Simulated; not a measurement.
# Structures of CsCdBr3: which is lowest?

Plane-wave DFT with scalar-relativistic PAW potentials, cutoff 420 eV, Γ-centred meshes chosen by cell and gap, Gaussian smearing with energies taken to zero width. Every cell was relaxed (cell and atoms) in a run of its own, within the symmetry of its start. Functional: PBE.

Relaxed structures (starts from databases or built by putting these elements on another compound's sites):
A. R-3c, 10 atoms in the computed cell, a = 7.950 Å, c = 19.337 Å; sites (symmetry × multiplicity) Cs 32 × 6, Cd -3. × 6, Br .2 × 18; start: built
B. R-3c, 10 atoms in the computed cell, a = 8.422 Å, c = 26.802 Å; sites (symmetry × multiplicity) Cs -3. × 6, Cd 32 × 6, Br .2 × 18; start: built
C. P6_3/mmc, 10 atoms in the computed cell, a = 7.906 Å, c = 6.910 Å; sites (symmetry × multiplicity) Cs -6m2 × 2, Cd -3m. × 2, Br mm2 × 6; start: database

Problem. Rank them by energy. Could pressure change the order?

Solution.
```csv
structure,group,E − E(lowest) (meV/atom),V (Å³/atom),gap on mesh (eV)
C,P6_3/mmc,0.0,37.40,2.92
A,R-3c,32,35.28,0.86
B,R-3c,64,54.88,3.43
```

C is lowest, 32 meV/atom under A. A is denser by 2.12 Å³/atom, so pressure favours it: ΔE/ΔV, with ΔE in eV and 1 eV/Å³ = 160.2 GPa, gives about 2.4 GPa for equal enthalpy if both cells were rigid, a rough figure since the two compress differently. Other structures may lie lower than all of these, and vibrations aren't counted.

Spin-orbit coupling is left out, which matters for the bands of heavy elements.

Time and hardware: 3 timed runs behind this (PBE cell relaxation; inputs of 10 atoms) took 1.9 to 9.4 min of wall time each, on one thread of Arm Neoverse V1 or Arm Neoverse V2. Launch command: `dft run input.yaml --threads 1 --pin off --max-ram 2560MiB --backend cpu --events-out ev --progress --plain --runs-dir out`. The hosts were shared, so the times are rough. The program was a development build.
